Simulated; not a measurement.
**Computed properties of CaP$_{2}$Pd$_{2}$**

```yaml
crystal:
  lattice:
    - [-2.07773, 2.07773, 4.83534]
    - [2.07773, -2.07773, 4.83534]
    - [2.07773, 2.07773, -4.83534]
  atoms:
    - { symbol: Ca, position: [0.00000, 0.00000, 0.00000] }
    - { symbol: P, position: [0.61190, 0.61190, 0.00000] }
    - { symbol: P, position: [0.38810, 0.38810, 0.00000] }
    - { symbol: Pd, position: [0.75000, 0.25000, 0.50000] }
    - { symbol: Pd, position: [0.25000, 0.75000, 0.50000] }
```

Atoms are numbered in the order listed.

Structure from Materials Project entry mp-6926 (possibly hypothetical), not relaxed further.

Spin polarisation is left out, and whether a magnetic state lies lower isn't shown here.

Levels of theory: DFT, r2SCAN, all-electron LAPW, scalar-relativistic; DFT, r2SCAN, PAW with the program's default frozen-core files, scalar-relativistic.

For LAPW: a Γ-centred 10×10×10 k mesh, Fermi–Dirac smearing of 0.03 eV, basis error target 1 meV/atom, no spin polarisation. PAW takes a cutoff of 500 eV at this cell (files made with PBE, cores remade for this functional). The runs share mesh, smearing and spin set-up. Values come from LAPW unless marked.

- Pressure at this cell: -0.23 GPa
- Band gap: none: bands cross the Fermi level, a metal
- Stress xx, yy, zz (compression positive): -0.46, -0.46, 0.23 GPa
- Largest force: 0.046 eV/Å on P3
- Density of states at the Fermi level (0.2 eV bin): 1.84 states/eV per cell
- Löwdin charges (with 0.96 e of the cell spilling out of the atomic basis, so their sizes and signs hang on that basis): Ca1 1.47, P2 -0.87, Pd4 0.62 e
- Bader charges (from the PAW run): Ca1 +1.43, P2 -0.46, Pd4 -0.25 e
- Volume per atom: 16.70 Å³

Run times: of two timed runs behind this (inputs of 5 atoms), the shorter needed 43 s of wall time and the longer 2 min, on 2 threads of Arm Neoverse V2. Launch command: `dft run input.yaml --threads 2 --pin off --max-ram 6144MiB --backend cpu --events-out ev --progress --plain --runs-dir out`. The hosts were shared, and the program was a development build.
